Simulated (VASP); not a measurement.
# MnI2 under changes of volume

One of the cells (34.752 Å³/atom); the others are scaled copies at fixed shape and fractional positions:

```
I Mn
1.0
     4.18755    0.00000    0.00000
    -2.09378    3.62653    0.00000
     0.00000    0.00000    6.86517
I Mn
2 1
Direct
  0.66667 0.33333 0.75000
  0.33333 0.66667 0.25000
  0.00000 0.00000 0.00000
```

```yaml
Program: VASP 6.6.1
Functional: PBEsol
Potentials_or_basis: VASP PAW PBE potentials, release 64 (I, Mn_pv)
Cutoff: 520 eV
k_mesh: 7 × 7 × 4
Occupations: fermi-dirac, width 0.05 eV
Spin: collinear spin, ferromagnetic start
Starting_moments: "[0.0, 0.0, 4.0] μB"
```

```csv
volume (Å³/atom),energy over the lowest point (meV/atom),pressure (GPa),gap on the mesh (eV),largest force (eV/Å)
32.026,0.00,-0.6,0.88,0.254
32.708,4.05,-1.3,0.96,0.352
33.389,10.89,-1.9,1.04,0.443
34.752,?,?,?,?
35.433,45.11,-3.4,1.23,0.674
36.115,60.22,-3.7,1.28,0.740
```

Problem. What does the run at 34.752 Å³/atom give?

Solution. Energy over the lowest point 31.69 meV/atom; pressure -2.9 GPa; gap on the mesh 1.17 eV; largest force 0.604 eV/Å.

Worked out: A Birch-Murnaghan fit of order 3 (a polynomial in V^(-2/3)) to the other rows has its minimum at 31.51 Å³/atom, just outside them, with B0 = V·E''(V) = 38 GPa and B' = 4.8 at fixed shape and positions, which overstates the stiffness. It gives 31.71 meV/atom at 34.752 Å³/atom, against the run's 31.69, and -dE/dV = -2.9 GPa, against -2.9. A parabola through the other rows of the gap, of slope 3.07 eV per unit of ln V there, gives 1.17 eV, against the run's 1.17.

Energies are extrapolated to zero smearing.

Caveats: the PAW data sets were made with another functional, which shifts forces and pressure a little; spin-orbit coupling is left out, which moves the levels of the heavy elements; an odd mesh through Γ misses points on the zone boundary, where band edges often lie; the cell's inner coordinates are idealised or old, which leaves forces on the atoms; this functional lacks dispersion, which binds the layers, so the pressure and a relaxed spacing across them are unreliable.

Time and hardware: 5 timed runs behind this (PBEsol equation of state; inputs of 3 atoms) took 1.7 to 2 min of wall time each (median 1.8 min), on one MPI rank of Intel Xeon Platinum 8488C (Sapphire Rapids). Launch command: `mpirun -np 1 vasp_std > vasp.out`. The hosts were shared, so the times are rough.
